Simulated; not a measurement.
**Na₃In: energy from the work of forces and stress**

```yaml
crystal:
  lattice:
    - [-2.42970, 2.42970, 4.91914]
    - [2.42970, -2.42970, 4.91914]
    - [2.42970, 2.42970, -4.91914]
  atoms:
    - { symbol: Na, position: [0.75000, 0.25000, 0.50000] }
    - { symbol: Na, position: [0.25000, 0.75000, 0.50000] }
    - { symbol: Na, position: [0.50000, 0.50000, 0.00000] }
    - { symbol: In, position: [0.00000, 0.00000, 0.00000] }
```

Method: DFT PBE, scalar-relativistic, plane waves, PAW.

Settings: cutoff 420 eV, Γ-centred mesh 12×12×12 on the computed 4-atom cell, Gaussian smearing of 0.10 eV; no spin polarisation.

At the start the stress (GPa, compression positive, xx yy zz yz xz xy) is 0.56 0.56 0.45 0.00 0.00 0.00 and all forces are under 0.005 eV/Å. Each variant moves atoms by u and then strains the cell by ε, so an atom ends at (r + u)(1 + ε); shears are tensor components, each standing twice in ε. The starting volume is 116.16 Å³.

Variant 1: strain (xx yy zz yz xz xy, %) -4.86 -4.86 4.14 0.00 0.00 -0.93, moves (Å) Na1 (-0.166, -0.166, 0.000); Na2 (-0.166, -0.166, 0.000); Na3 (0.251, 0.251, 0.000); In4 (0.082, 0.082, 0.000). There the stress is 2.03 2.03 1.65 0.00 0.00 0.20 GPa and the forces (eV/Å) are Na1 (0.15, 0.15, 0.00); Na2 (0.15, 0.15, 0.00); Na3 (-0.39, -0.39, 0.00); In4 (0.10, 0.10, 0.00).

Variant 2: strain (xx yy zz yz xz xy, %) -4.05 -0.05 3.94 -2.70 0.00 0.00, moves (Å) Na1 (-0.007, -0.040, -0.020); Na2 (-0.007, 0.040, 0.020); Na3 (-0.065, 0.000, 0.000); In4 (0.079, 0.000, 0.000). There the stress is 0.80 0.86 0.30 0.48 0.00 0.00 GPa and the forces (eV/Å) are Na1 (0.01, 0.06, 0.03); Na2 (0.01, -0.06, -0.03); Na3 (0.15, 0.00, 0.00); In4 (-0.17, 0.00, 0.00).

Variant 3: strain (xx yy zz yz xz xy, %) -3.22 -3.22 -0.22 0.00 0.00 0.00. There the stress is 1.83 1.83 1.53 0.00 0.00 0.00 GPa.

Variant 4: strain (xx yy zz yz xz xy, %) -2.17 -2.17 3.83 0.00 0.00 0.00. There the stress is 0.80 0.80 0.25 0.00 0.00 0.00 GPa.

**Question.** Estimate each change of free energy from forces and stresses by the trapezoid rule along the path (r + tu)(1 + tε), t from 0 to 1, and compare with the computed change.

**Answer.** The derivative of the energy along the path is −F·u(1 + tε) for the atoms and −V σ(1 + tε)⁻¹ : ε for the cell, with F, σ and V taken at t (σ positive in compression; 1 eV/Å³ = 160.2 GPa). Averaging t = 0 and t = 1 gives, in meV per atom:
```json
{"variant": "1", "work on atoms": "32.7", "work on cell": "15.8", "sum": "48.5", "computed": "50.1"}
{"variant": "2", "work on atoms": "3.5", "work on cell": "4.8", "sum": "8.3", "computed": "8.4"}
{"variant": "3", "work on atoms": "0.0", "work on cell": "14.0", "sum": "14.0", "computed": "13.7"}
{"variant": "4", "work on atoms": "0.0", "work on cell": "3.0", "sum": "3.0", "computed": "2.8"}
```

The rule is exact for a quadratic energy surface and overshoots a term ct³ by c/2, so the difference between the last two columns measures the net anharmonic part along the path (terms of opposite sign can cancel, and the finite basis adds a little): 1 to 6 % here.

Run times: 5 timed runs behind this (PBE single point; inputs of 4 atoms) took 37 s to 2.8 min of wall time each (median 54 s), on one thread (processor not recorded). Launch command: `dft run input.yaml --threads 1 --pin off --max-ram 1331MiB --backend cpu --events-out ev --progress --plain --runs-dir out`. The program was a development build.
